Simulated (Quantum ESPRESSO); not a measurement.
# HfN (Fm-3m) in Quantum ESPRESSO: a series of runs, part 2 of 2

Quantum ESPRESSO 7.5. Earlier steps stand in the parts before.

## Step 4: Band structure, PBE

Input file pw.in:

```
&CONTROL
  calculation = 'scf'
  prefix = 'pwscf'
  outdir = './tmp'
  pseudo_dir = './pseudo'
  tprnfor = .true.
  tstress = .true.
  disk_io = 'low'
/
&SYSTEM
  ibrav = 0
  A = 3.1904658
  nat = 2
  ntyp = 2
  ecutwfc = 60
  ecutrho = 480
  nbnd = 15
  occupations = 'smearing'
  smearing = 'fd'
  degauss = 0.00367493
/
&ELECTRONS
  conv_thr = 4d-10
  electron_maxstep = 120
  mixing_beta = 0.5
/
ATOMIC_SPECIES
Hf   178.4900 Hf-sp.oncvpsp.upf
N     14.0070 N.pbe-n-radius_5.UPF
CELL_PARAMETERS alat
   0.0000000000    0.7071067805    0.7071067805
   0.7071067805    0.0000000000    0.7071067805
   0.7071067805    0.7071067805    0.0000000000
ATOMIC_POSITIONS alat
Hf     0.0000000000    0.0000000000    0.0000000000
N      0.7071067805    0.7071067805    0.7071067805
K_POINTS automatic
10 10 10 0 0 0
```

Input file pp_density.in:

```
&INPUTPP
  prefix = 'pwscf'
  outdir = './tmp'
  filplot = 'density.dat'
  plot_num = 0
/
&PLOT
  nfile = 1
  filepp(1) = 'density.dat'
  iflag = 3
  output_format = 6
  fileout = 'density.cube'
/
```

Input file pp_potential.in:

```
&INPUTPP
  prefix = 'pwscf'
  outdir = './tmp'
  filplot = 'potential.dat'
  plot_num = 11
/
&PLOT
  nfile = 1
  filepp(1) = 'potential.dat'
  iflag = 3
  output_format = 6
  fileout = 'potential.cube'
/
```

Input file bands.in:

```
&CONTROL
  calculation = 'bands'
  prefix = 'pwscf'
  outdir = './tmp'
  pseudo_dir = './pseudo'
  disk_io = 'low'
  verbosity = 'high'
/
&SYSTEM
  ibrav = 0
  A = 3.1904658
  nat = 2
  ntyp = 2
  ecutwfc = 60
  ecutrho = 480
  nbnd = 15
  occupations = 'smearing'
  smearing = 'fd'
  degauss = 0.00367493
/
&ELECTRONS
  conv_thr = 1d-08
  electron_maxstep = 120
  mixing_beta = 0.5
  diago_full_acc = .true.
/
ATOMIC_SPECIES
Hf   178.4900 Hf-sp.oncvpsp.upf
N     14.0070 N.pbe-n-radius_5.UPF
CELL_PARAMETERS alat
   0.0000000000    0.7071067805    0.7071067805
   0.7071067805    0.0000000000    0.7071067805
   0.7071067805    0.7071067805    0.0000000000
ATOMIC_POSITIONS alat
Hf     0.0000000000    0.0000000000    0.0000000000
N      0.7071067805    0.7071067805    0.7071067805
K_POINTS crystal
60
 0.0000000000  0.0000000000  0.0000000000 1
 0.0625000000  0.0000000000  0.0625000000 1
 0.1250000000  0.0000000000  0.1250000000 1
 0.1875000000  0.0000000000  0.1875000000 1
 0.2500000000  0.0000000000  0.2500000000 1
 0.3125000000  0.0000000000  0.3125000000 1
 0.3750000000  0.0000000000  0.3750000000 1
 0.4375000000  0.0000000000  0.4375000000 1
 0.5000000000  0.0000000000  0.5000000000 1
 0.5000000000  0.0625000000  0.5625000000 1
 0.5000000000  0.1250000000  0.6250000000 1
 0.5000000000  0.1875000000  0.6875000000 1
 0.5000000000  0.2500000000  0.7500000000 1
 0.4375000000  0.3125000000  0.7500000000 1
 0.3750000000  0.3750000000  0.7500000000 1
 0.3375000000  0.3375000000  0.6750000000 1
 0.3000000000  0.3000000000  0.6000000000 1
 0.2625000000  0.2625000000  0.5250000000 1
 0.2250000000  0.2250000000  0.4500000000 1
 0.1875000000  0.1875000000  0.3750000000 1
 0.1500000000  0.1500000000  0.3000000000 1
 0.1125000000  0.1125000000  0.2250000000 1
 0.0750000000  0.0750000000  0.1500000000 1
 0.0375000000  0.0375000000  0.0750000000 1
 0.0000000000  0.0000000000  0.0000000000 1
 0.0625000000  0.0625000000  0.0625000000 1
 0.1250000000  0.1250000000  0.1250000000 1
 0.1875000000  0.1875000000  0.1875000000 1
 0.2500000000  0.2500000000  0.2500000000 1
 0.3125000000  0.3125000000  0.3125000000 1
 0.3750000000  0.3750000000  0.3750000000 1
 0.4375000000  0.4375000000  0.4375000000 1
 0.5000000000  0.5000000000  0.5000000000 1
 0.5250000000  0.4500000000  0.5250000000 1
 0.5500000000  0.4000000000  0.5500000000 1
 0.5750000000  0.3500000000  0.5750000000 1
 0.6000000000  0.3000000000  0.6000000000 1
 0.6250000000  0.2500000000  0.6250000000 1
 0.5833333333  0.2500000000  0.6666666667 1
 0.5416666667  0.2500000000  0.7083333333 1
 0.5000000000  0.2500000000  0.7500000000 1
 0.5000000000  0.2857142857  0.7142857143 1
 0.5000000000  0.3214285714  0.6785714286 1
 0.5000000000  0.3571428571  0.6428571429 1
 0.5000000000  0.3928571429  0.6071428571 1
 0.5000000000  0.4285714286  0.5714285714 1
 0.5000000000  0.4642857143  0.5357142857 1
 0.5000000000  0.5000000000  0.5000000000 1
 0.4821428571  0.4821428571  0.5357142857 1
 0.4642857143  0.4642857143  0.5714285714 1
 0.4464285714  0.4464285714  0.6071428571 1
 0.4285714286  0.4285714286  0.6428571429 1
 0.4107142857  0.4107142857  0.6785714286 1
 0.3928571429  0.3928571429  0.7142857143 1
 0.3750000000  0.3750000000  0.7500000000 1
 0.6250000000  0.2500000000  0.6250000000 1
 0.5937500000  0.1875000000  0.5937500000 1
 0.5625000000  0.1250000000  0.5625000000 1
 0.5312500000  0.0625000000  0.5312500000 1
 0.5000000000  0.0000000000  0.5000000000 1
```

Potentials or basis: SSSP 1.3 efficiency PBE.

Command:

```sh
$ OMP_NUM_THREADS=1 pw.x -in pw.in > pw.out
$ OMP_NUM_THREADS=1 pp.x -in pp_density.in > pp_density.out
$ OMP_NUM_THREADS=1 pp.x -in pp_potential.in > pp_potential.out
$ OMP_NUM_THREADS=1 pw.x -in bands.in > bands.out
```

pw.out:

```text
This program is part of the open-source Quantum ESPRESSO suite
     for quantum simulation of materials; please cite
         "P. Giannozzi et al., J. Phys.:Condens. Matter 21 395502 (2009);
         "P. Giannozzi et al., J. Phys.:Condens. Matter 29 465901 (2017);
         "P. Giannozzi et al., J. Chem. Phys. 152 154105 (2020);
     in publications or presentations arising from this work. More details at

     Message from routine setup:
     using ibrav=0 with symmetry is DISCOURAGED, use correct ibrav instead

     G-vector sticks info
     --------------------
     sticks:   dense  smooth     PW     G-vecs:    dense   smooth      PW
     Sum        1201     595    199                27389     9721    1759

     Using Slab Decomposition

     bravais-lattice index     =            0
     lattice parameter (alat)  =       6.0291  a.u.
     unit-cell volume          =     154.9687 (a.u.)^3
     number of atoms/cell      =            2
     number of atomic types    =            2
     number of electrons       =        17.00
     number of Kohn-Sham states=           15
     kinetic-energy cutoff     =      60.0000  Ry
     charge density cutoff     =     480.0000  Ry
     scf convergence threshold =      4.0E-10
     mixing beta               =       0.5000
     number of iterations used =            8  plain     mixing
     Exchange-correlation= PBE
                           (   1   4   3   4   0   0   0)

     celldm(1)=   6.029107  celldm(2)=   0.000000  celldm(3)=   0.000000
     celldm(4)=   0.000000  celldm(5)=   0.000000  celldm(6)=   0.000000

     crystal axes: (cart. coord. in units of alat)
               a(1) = (   0.000000   0.707107   0.707107 )
               a(2) = (   0.707107   0.000000   0.707107 )
               a(3) = (   0.707107   0.707107   0.000000 )

     reciprocal axes: (cart. coord. in units 2 pi/alat)
               b(1) = ( -0.707107  0.707107  0.707107 )
               b(2) = (  0.707107 -0.707107  0.707107 )
               b(3) = (  0.707107  0.707107 -0.707107 )

     PseudoPot. # 1 for Hf read from file:
     Hf-sp.oncvpsp.upf
     Pseudo is Norm-conserving + core correction, Zval = 12.0
     Generated using ONCVPSP code by D. R. Hamann
     Using radial grid of 1656 points,  8 beta functions with:
                l(1) =   0
                l(2) =   0
                l(3) =   1
                l(4) =   1
                l(5) =   2
                l(6) =   2
                l(7) =   3
                l(8) =   3

     PseudoPot. # 2 for N  read from file:
     N.pbe-n-radius_5.UPF
     Pseudo is Ultrasoft + core correction, Zval =  5.0
     Generated using "atomic" code by A. Dal Corso  v.5.1
     Using radial grid of 1085 points,  4 beta functions with:
                l(1) =   0
                l(2) =   0
                l(3) =   1
                l(4) =   1
     Q(r) pseudized with 0 coefficients

     atomic species   valence    mass     pseudopotential
     Hf               12.00   178.49000     Hf( 1.00)
     N                 5.00    14.00700     N ( 1.00)

     48 Sym. Ops., with inversion, found

   Cartesian axes

     site n.     atom                  positions (alat units)
         1        Hf     tau(   1) = (   0.0000000   0.0000000   0.0000000  )
         2        N      tau(   2) = (   0.7071068   0.7071068   0.7071068  )

     number of k points=    47  Fermi-Dirac smearing, width (Ry)=  0.0037
                       cart. coord. in units 2pi/alat
        k(    1) = (   0.0000000   0.0000000   0.0000000), wk =   0.0020000
        k(    2) = (   0.0707107   0.0707107  -0.0707107), wk =   0.0160000
        k(    3) = (   0.1414214   0.1414214  -0.1414214), wk =   0.0160000
        k(    4) = (   0.2121320   0.2121320  -0.2121320), wk =   0.0160000
        k(    5) = (   0.2828427   0.2828427  -0.2828427), wk =   0.0160000
        k(    6) = (  -0.3535534  -0.3535534   0.3535534), wk =   0.0080000
[... 39 lines left out ...]
        k(   46) = (  -0.0707107  -0.3535534   0.6363961), wk =   0.0480000
        k(   47) = (  -0.7071068   0.2828427   0.0000000), wk =   0.0240000

     Dense  grid:    27389 G-vectors     FFT dimensions: (  45,  45,  45)

     Smooth grid:     9721 G-vectors     FFT dimensions: (  30,  30,  30)

     Initial potential from superposition of free atoms

     starting charge      16.9981, renormalised to      17.0000
     Starting wfcs are   14 randomized atomic wfcs +    1 random wfcs

     Self-consistent Calculation

     iteration #  1     ecut=    60.00 Ry     beta= 0.50
     Davidson diagonalization with overlap
     ethr =  1.00E-02,  avg # of iterations =  4.4

     total energy              =    -133.06078723 Ry
     estimated scf accuracy    <       0.54108342 Ry
[... 64 lines left out ...]
     iteration # 11     ecut=    60.00 Ry     beta= 0.50
     Davidson diagonalization with overlap
     ethr =  1.41E-11,  avg # of iterations =  2.0

     End of self-consistent calculation

          k = 0.0000 0.0000 0.0000 (  1243 PWs)   bands (ev):

   -43.8845 -12.2659 -12.2659 -12.2659   1.2957  15.8150  15.8150  15.8150
    18.4897  18.4897  18.4897  20.6409  20.8147  20.8147  28.3877

          k = 0.0707 0.0707-0.0707 (  1239 PWs)   bands (ev):
[... 146 lines left out ...]
   -43.8018 -13.0725 -12.5791 -12.5791   2.3730  13.3978  15.0097  15.1358
    15.1358  22.9619  24.4124  24.4124  24.4647  26.8787  27.9010

          k = 0.2828 0.1414 0.0000 (  1224 PWs)   bands (ev):

   -43.8508 -12.7067 -12.4122 -12.3242   2.4722  12.2428  14.0550  14.4739
    18.0200  20.7963  21.4125  21.7037  23.2991  25.9835  32.2925

          k = 0.3536 0.2121-0.0707 (  1222 PWs)   bands (ev):
[... 71 lines left out ...]
   -43.8017 -12.9062 -12.7538 -12.6144   2.9390  12.8472  13.3011  13.4534
    18.8026  21.1643  24.2664  24.4274  25.1624  28.8293  30.4145

     the Fermi energy is    18.8832 ev

!    total energy              =    -133.26883942 Ry
     estimated scf accuracy    <          7.8E-11 Ry
     smearing contrib. (-TS)   =      -0.00047530 Ry
     internal energy E=F+TS    =    -133.26836412 Ry

     The total energy is F=E-TS. E is the sum of the following terms:
     one-electron contribution =      -6.45433110 Ry
     hartree contribution      =      13.59379646 Ry
     xc contribution           =     -34.19595410 Ry
     ewald contribution        =    -106.21187537 Ry

     convergence has been achieved in  11 iterations

     Forces acting on atoms (cartesian axes, Ry/au):

     atom    1 type  1   force =     0.00000000    0.00000000    0.00000000
     atom    2 type  2   force =    -0.00000000    0.00000000   -0.00000000

     Total force =     0.000000     Total SCF correction =     0.000000

     Computing stress (Cartesian axis) and pressure

          total   stress  (Ry/bohr**3)                   (kbar)     P=       57.79
   0.00039285  -0.00000000  -0.00000000           57.79       -0.00       -0.00
  -0.00000000   0.00039285   0.00000000           -0.00       57.79        0.00
   0.00000000  -0.00000000   0.00039285            0.00       -0.00       57.79

=------------------------------------------------------------------------------=
   JOB DONE.
=------------------------------------------------------------------------------=
```

Hardware: 1 thread of Arm Neoverse V1, shared host.

Results:

| Property | Result |
| --- | --- |
| Free energy | -1813.2149 eV |
| Pressure | 5.8 GPa |
| Band gap on the k mesh | none (metal or under the smearing width) |

Levels at the corners of the path, in eV from the Fermi level:
```
point  band 4  band 5  band 6  band 7  band 8  band 9  band 10  band 11  band 12  band 13
    Γ  -31.15  -17.59   -3.07   -3.07   -3.07   -0.39    -0.39    -0.39     1.76     1.93
    X  -31.46  -16.51   -5.49   -3.87   -3.75   -3.75     4.08     5.53     5.53     5.58
    W  -31.50  -15.88   -6.24   -5.54   -5.54    1.09     1.09     5.53     5.55     6.16
    K  -31.38  -15.93   -6.42   -5.60   -5.03   -0.89     3.85     4.45     6.02     6.64
    Γ  -31.15  -17.59   -3.07   -3.07   -3.07   -0.39    -0.39    -0.39     1.76     1.93
    L  -31.24  -14.84   -8.97   -6.28   -6.28    3.23     3.69     3.69     4.40     8.83
    U  -31.38  -15.93   -6.42   -5.60   -5.03   -0.89     3.85     4.45     6.02     6.64
    W  -31.50  -15.88   -6.24   -5.54   -5.54    1.09     1.09     5.53     5.55     6.16
    L  -31.24  -14.84   -8.97   -6.28   -6.28    3.23     3.69     3.69     4.40     8.83
    K  -31.38  -15.93   -6.42   -5.60   -5.03   -0.89     3.85     4.45     6.02     6.64
    U  -31.38  -15.93   -6.42   -5.60   -5.03   -0.89     3.85     4.45     6.02     6.64
    X  -31.46  -16.51   -5.49   -3.87   -3.75   -3.75     4.08     5.53     5.53     5.58
```

Caveat: spin-orbit coupling is left out, which moves the levels of the heavy elements.

## Step 5: Overview

| level | potentials or basis | spin | cutoff (eV) | gap on the mesh (eV) | pressure (GPa) |
| --- | --- | --- | --- | --- | --- |
| PBEsol | PseudoDojo 0.4 FR PBEsol standard | SOC, no magnetisation | 1143 | none | -2.8 |
| PBEsol | GBRV 1.5 PBEsol | off | 612 | none | -2.8 |
| PBE | SSSP 1.3 efficiency PBE | off | 816 | none | 5.8 |

Alike in all rows: task band structure; cell as given; k mesh 10 × 10 × 10; smearing fermi-dirac 0.05 eV.

Caveats: spin-orbit coupling is left out, which moves the levels of the heavy elements (some runs).

Absolute energies hang on the potentials; compare differences alone.
